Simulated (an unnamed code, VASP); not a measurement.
ZrSe2: VASP beside the unnamed code

```xyz
3
Lattice="3.7545 0.0000 0.0000 -1.8773 3.2515 0.0000 0.0000 0.0000 32.3925" Properties=species:S:1:pos:R:3 pbc="T T T"
Se    1.8773    1.0838   14.6024
Se    0.0000    2.1677   17.7901
Zr    0.0000    0.0000   16.1962
```

Alike in both runs: functional PBE; dispersion D3(BJ); k mesh 12 × 12 × 1; occupations gaussian, width 0.02 eV; no spin polarisation.

The unnamed code relaxed the structure, and its values are those at the end. VASP's run is a single point on that final structure, the one shown.

```csv
,VASP,unnamed code
version,VASP 6.6.1,unnamed code
potentials or method,"VASP PAW PBE potentials, release 64 (Se, Zr_sv)","scalar-relativistic, plane waves, PAW"
plane-wave cutoff (eV),520,420
valence electrons in the cell,24,44
```

```tsv
	VASP	unnamed code	unnamed code less VASP
gap on the k mesh at the Fermi level (eV)	0.38	0.38	+0.001
least direct gap on the mesh (eV)	1.10	1.10	+0.003
rms of the force components (eV/Å)	0.009	0.000	-0.0085
```

The two sets of potentials don't hold the same shells in valence.

PBE gaps usually lie below the measured ones, often by a third to a half.
